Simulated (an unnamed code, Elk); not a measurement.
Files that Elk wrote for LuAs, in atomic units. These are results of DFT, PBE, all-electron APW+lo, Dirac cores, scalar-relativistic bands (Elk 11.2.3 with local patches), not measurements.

```
CELL_PARAMETERS angstrom
0.00000 2.83819 2.83819
2.83819 0.00000 2.83819
2.83819 2.83819 0.00000
ATOMIC_POSITIONS crystal
Lu 0.50000 0.50000 0.50000
As 0.00000 0.00000 0.00000
```

The cell is the one relaxed in the Materials Project (mp-2017), not relaxed further here; entries there can be hypothetical.

Settings: a Γ-centred 9×9×9 k mesh, Fermi–Dirac smearing of 0.0272 eV, R·Kmax = 8 on the mean sphere radius, lmax = 10, no spin polarisation; the unnamed code's LAPW agrees with Elk's plain run of this crystal in finding no gap (where the two part, Elk's levels and gaps are left out).

LINENGY.OUT

```
Species : 1 (Lu), atom : 1
 APW functions :
  l = 0, energy derivative = 0 :   0.1500000000    
  l = 1, energy derivative = 0 :   0.1500000000    
  l = 2, energy derivative = 0 :   0.1500000000    
  l = 3, energy derivative = 0 :   0.1500000000    
  l = 4, energy derivative = 0 :   0.1500000000    
  l = 5, energy derivative = 0 :   0.1500000000    
  l = 6, energy derivative = 0 :   0.1500000000    
  l = 7, energy derivative = 0 :   0.1500000000    
  l = 8, energy derivative = 0 :   0.1500000000    
  l = 9, energy derivative = 0 :   0.1500000000    
  l = 10, energy derivative = 0 :   0.1500000000    
 local-orbital functions :
  l.o. = 1, l = 0, energy derivative = 0 :   0.1500000000    
  l.o. = 1, l = 0, energy derivative = 1 :   0.1500000000    
  l.o. = 2, l = 1, energy derivative = 0 :   0.1500000000    
  l.o. = 2, l = 1, energy derivative = 1 :   0.1500000000    
  l.o. = 3, l = 2, energy derivative = 0 :   0.1500000000    
  l.o. = 3, l = 2, energy derivative = 1 :   0.1500000000    
  l.o. = 4, l = 3, energy derivative = 0 :   0.1500000000    
  l.o. = 4, l = 3, energy derivative = 1 :   0.1500000000    
  l.o. = 5, l = 3, energy derivative = 0 :   0.1500000000    
  l.o. = 5, l = 3, energy derivative = 0 :   0.9520173697E-01
  l.o. = 6, l = 0, energy derivative = 0 :   0.1500000000    
  l.o. = 6, l = 0, energy derivative = 0 :   -1.788805294    
  l.o. = 7, l = 1, energy derivative = 0 :   0.1500000000    
  l.o. = 7, l = 1, energy derivative = 0 :  -0.7037331814    
  l.o. = 8, l = 3, energy derivative = 0 :   0.1500000000    
  l.o. = 8, l = 3, energy derivative = 1 :   0.1500000000    
  l.o. = 8, l = 3, energy derivative = 2 :   0.1500000000    
Species : 2 (As), atom : 1
 APW functions :
  l = 0, energy derivative = 0 :   0.1500000000    
  l = 1, energy derivative = 0 :   0.1500000000    
  l = 2, energy derivative = 0 :   0.1500000000    
  l = 3, energy derivative = 0 :   0.1500000000    
  l = 4, energy derivative = 0 :   0.1500000000    
  l = 5, energy derivative = 0 :   0.1500000000    
  l = 6, energy derivative = 0 :   0.1500000000    
  l = 7, energy derivative = 0 :   0.1500000000    
  l = 8, energy derivative = 0 :   0.1500000000    
  l = 9, energy derivative = 0 :   0.1500000000    
  l = 10, energy derivative = 0 :   0.1500000000    
 local-orbital functions :
  l.o. = 1, l = 0, energy derivative = 0 :   0.1500000000    
  l.o. = 1, l = 0, energy derivative = 1 :   0.1500000000    
  l.o. = 2, l = 1, energy derivative = 0 :   0.1500000000    
  l.o. = 2, l = 1, energy derivative = 1 :   0.1500000000    
  l.o. = 3, l = 2, energy derivative = 0 :   0.1500000000    
  l.o. = 3, l = 2, energy derivative = 1 :   0.1500000000    
  l.o. = 4, l = 2, energy derivative = 0 :   0.1500000000    
  l.o. = 4, l = 2, energy derivative = 0 :  -0.9973135322    
  l.o. = 5, l = 0, energy derivative = 0 :   0.1500000000    
  l.o. = 5, l = 0, energy derivative = 0 :   0.1835098233    
  l.o. = 6, l = 2, energy derivative = 0 :   0.1500000000    
  l.o. = 6, l = 2, energy derivative = 1 :   0.1500000000    
  l.o. = 6, l = 2, energy derivative = 2 :   0.1500000000
```

EVALCORE.OUT

```
Species :    1 (Lu), atom :    1
 n =  1, l =  0, k =  1 :   -2320.838596    
 n =  2, l =  0, k =  1 :   -394.4491570    
 n =  2, l =  1, k =  1 :   -376.4262897    
 n =  2, l =  1, k =  2 :   -335.3535242    
 n =  3, l =  0, k =  1 :   -89.04677241    
 n =  3, l =  1, k =  1 :   -81.08382679    
 n =  3, l =  1, k =  2 :   -72.32264614    
 n =  3, l =  2, k =  2 :   -58.82561747    
 n =  3, l =  2, k =  3 :   -56.91306264    
 n =  4, l =  0, k =  1 :   -17.37057018    
 n =  4, l =  1, k =  1 :   -14.12932174    
 n =  4, l =  1, k =  2 :   -12.13589153    
 n =  4, l =  2, k =  2 :   -6.811974117    
 n =  4, l =  2, k =  3 :   -6.448023759    
Species :    2 (As), atom :    1
 n =  1, l =  0, k =  1 :   -430.0496252    
 n =  2, l =  0, k =  1 :   -54.11653003    
 n =  2, l =  1, k =  1 :   -48.29471118    
 n =  2, l =  1, k =  2 :   -46.95108030    
 n =  3, l =  0, k =  1 :   -6.494417760    
 n =  3, l =  1, k =  1 :   -4.538886343    
 n =  3, l =  1, k =  2 :   -4.354345862
```

Task: The reference level, the Fermi level, lies at 0.27012 Ha. How far below it, in eV, is the 4p1/2 level of the first atom?

Result: 391.83 eV.

Wall time with 2 atoms in the input: unnamed code, 26 s, on one thread (processor not recorded). The unnamed code was a development build.
